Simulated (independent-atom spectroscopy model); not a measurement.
Photoelectron survey of CoB₂Mo₂

Material: CoB₂Mo₂, density 8.917 g/cm³ (from a DFT-relaxed cell). Simulated without chemical shifts from Dirac-Slater cross sections, dipole angular factors and TPP-2M paths; analyser transmission is flat. The TPP-2M gap parameter is set to 0, which shortens the paths if the solid is an insulator. At this photon energy non-dipole terms are ignored and TPP-2M is extrapolated. Listed are full shells bound by more than 14 eV, with kinetic energy above 150 eV and area above 1 % of the strongest (a doublet is listed only if both partners pass the cuts on binding and kinetic energy, and then whole if its stronger partner passes 1 %); Auger lines and the 2s levels of N, O and F are left out, and shallow levels are bands in real solids.

Conditions: photon energy 5414.7 eV, 54.7° between source and analyser.

```tsv
binding energy (eV)	assignment	relative intensity
35.5	Mo 4p3/2	3.3
37.6	Mo 4p1/2	1.8
58.9	Co 3p3/2	1.3
59.9	Co 3p1/2	0.70
63.2	Mo 4s	3.0
101.0	Co 3s	2.2
227.9	Mo 3d5/2	5.2
231.1	Mo 3d3/2	3.7
394.0	Mo 3p3/2	21.7
411.6	Mo 3p1/2	12.0
506.3	Mo 3s	16.0
778.1	Co 2p3/2	9.3
793.2	Co 2p1/2	5.0
925.1	Co 2s	13.0
2520.0	Mo 2p3/2	100.0
2625.0	Mo 2p1/2	53.7
2866.0	Mo 2s	49.9
```

No peak is listed for B: its lines are not excited, lie outside the range or fall under the cut.
